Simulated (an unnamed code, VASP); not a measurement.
**InP in VASP and in the unnamed code**

```
CELL_PARAMETERS angstrom
-0.14011 2.86215 2.86215
2.86215 -0.14011 2.86215
2.86215 2.86215 -0.14011
ATOMIC_POSITIONS crystal
In 0.00000 0.00000 0.00000
P 0.75000 0.75000 0.75000
```

Alike in both runs: task single point; functional PBE; k mesh 10 × 10 × 10; occupations gaussian, width 0.05 eV; no spin polarisation.

|  | VASP | unnamed code |
| --- | --- | --- |
| version | VASP 6.6.1 | unnamed code |
| potentials or method | VASP PAW PBE potentials, release 64 (In_d, P) | scalar-relativistic, plane waves, PAW |
| plane-wave cutoff (eV) | 520 | 420 |
| valence electrons in the cell | 18 | 18 |

|  | VASP | unnamed code | unnamed code less VASP |
| --- | --- | --- | --- |
| gap on the k mesh at the Fermi level (eV) | 0.58 | 0.58 | +0.004 |
| least direct gap on the mesh (eV) | 0.58 | 0.58 | +0.004 |
| pressure (GPa) | 3.9 | 4.0 | +0.07 |
| largest component of the traceless stress (GPa) | 3.87 | 3.89 | +0.021 |
| rms of the force components (eV/Å) | 0.533 | 0.540 | +0.0065 |

Atom by atom the forces differ by 0.007 eV/Å (rms over components). With one functional, cell and mesh, what is left measures potentials, basis and numerics.

Caveats: spin-orbit coupling is left out, which moves the levels of the heavy elements. A k mesh can miss the band edges. As with any semilocal functional, this PBE gap is likely too small.

Cost of the runs:

- unnamed code: 3.5 s of wall time on 1 thread of an Intel Xeon 6975P-C (Granite Rapids), started by `dft run input.yaml --threads 1 --pin off --max-ram 2560MiB --backend cpu --events-out ev --progress --plain --runs-dir out`.

Each run was timed once on a host shared with other jobs, which can slow it. A run may also have computed things that aren't shown. The unnamed code was a development build.
